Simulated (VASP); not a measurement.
A run of VASP 6.6.1 is set up as follows.

The input INCAR:

```
PREC     = Accurate       # precision mode
ENCUT    = 520            # plane-wave cutoff, eV
EDIFF    = 1E-7           # SCF threshold, eV
ISMEAR   = 0              # smearing method
SIGMA    = 0.1            # smearing width, eV
LREAL    = False          # projectors in reciprocal space
LASPH    = True           # aspherical terms in the spheres
NELM     = 100            # most SCF steps
ALGO     = Fast           # electronic algorithm
ISIF     = 2              # what is computed and relaxed
LWAVE    = False          # write WAVECAR
LCHARG   = False          # write CHGCAR
GGA      = PE             # functional
NBANDS   = 13             # bands
```

KPOINTS

```
regular mesh
0
Gamma
  6 6 6
```

Contents of POSCAR:

```
HfH2
1.0
   -1.7390000000      1.7390000000      2.1805000000
    1.7390000000     -1.7390000000      2.1805000000
    1.7390000000      1.7390000000     -2.1805000000
Hf H
1 2
Direct
    0.0000000000      0.0000000000      0.0000000000
    0.7500000000      0.2500000000      0.5000000000
    0.2500000000      0.7500000000      0.5000000000
```

Potentials or basis: VASP PAW PBE potentials, release 64 (Hf_pv, H).

The run is started by

```console
$ cat potpaw_PBE.64/Hf_pv/POTCAR potpaw_PBE.64/H/POTCAR > POTCAR
$ mpirun -np 1 vasp_std > vasp.out
```

Problem. Estimate the pressure.

Solution. -1.2 GPa.

Problem. Predict the band gap on the k mesh.

Solution. None (metal or under the smearing width).

Stress tensor (GPa, compression positive):
```
-0.65  0.00  0.00
 0.00 -0.65  0.00
 0.00  0.00 -2.42
```

Caveat: the k mesh is coarse (spacing up to 0.43 Å⁻¹), so the values aren't converged. Spin-orbit coupling is left out, which matters for the levels of Hf.

Time and hardware: the PBE single point behind this (3 atoms in its input) needed 6.1 s on one MPI rank of Intel Xeon Platinum 8488C (Sapphire Rapids). The host was shared with other jobs.
